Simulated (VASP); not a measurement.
A run of VASP 6.6.1:

File INCAR:

```
PREC = Accurate
ENCUT = 520
EDIFF = 1E-7
ISMEAR = -1
SIGMA = 0.1034
LREAL = Auto
LASPH = T
NELM = 100
ALGO = Fast
ISIF = 2
LWAVE = F
LCHARG = F
GGA = PE
NBANDS = 78
```

File KPOINTS:

```
regular mesh
0
Gamma
  1 1 1
```

File POSCAR:

```
CsI
1.0
    0.0000000000      0.0000000000      9.2535900989
    9.2535900989      0.0000000000      0.0000000000
    0.0000000000      9.2535900989      0.0000000000
Cs I
8 8
Direct
   -0.0548838877     -0.0504329666      0.0199556062
    0.4865104194      0.0305942879     -0.0541467684
   -0.0173126320      0.0988436910      0.5296846897
    0.5044728533     -0.0014858017      0.5271623173
   -0.0324671827      0.5382482849     -0.0601555714
    0.5210214575      0.4089605180      0.0888239042
    0.0016831305      0.4987261107      0.4750750739
    0.5104412395      0.5492935116      0.5491100152
    0.2917733519      0.2037516229      0.3208157016
    0.8417281203      0.2362810516      0.2076383306
    0.2247354786      0.3060457584      0.7722939879
    0.7462759779      0.3004857542      0.7705195415
    0.2514552703      0.6266004802      0.2408841300
    0.7463863134      0.6661257884      0.2416036345
    0.1937226504      0.7613647163      0.6600799187
    0.7882655188      0.8231570578      0.7070849184
```

Potentials or basis: VASP PAW PBE potentials, release 64 (Cs_sv, I).

Launch:

```bash
$ cat potpaw_PBE.64/Cs_sv/POTCAR potpaw_PBE.64/I/POTCAR > POTCAR
$ mpirun -np 1 vasp_gam > vasp.out
```

Hardware: 1 thread of Intel(R) Xeon(R) 6975P-C (Granite Rapids), with other jobs on the host.

Q: How long does it take, and how much memory?

A: It took 2.5 min on 1 thread of Intel(R) Xeon(R) 6975P-C (Granite Rapids), on a shared host, peak memory 0.68 GiB. Counts: scf iterations 37, k points 1.
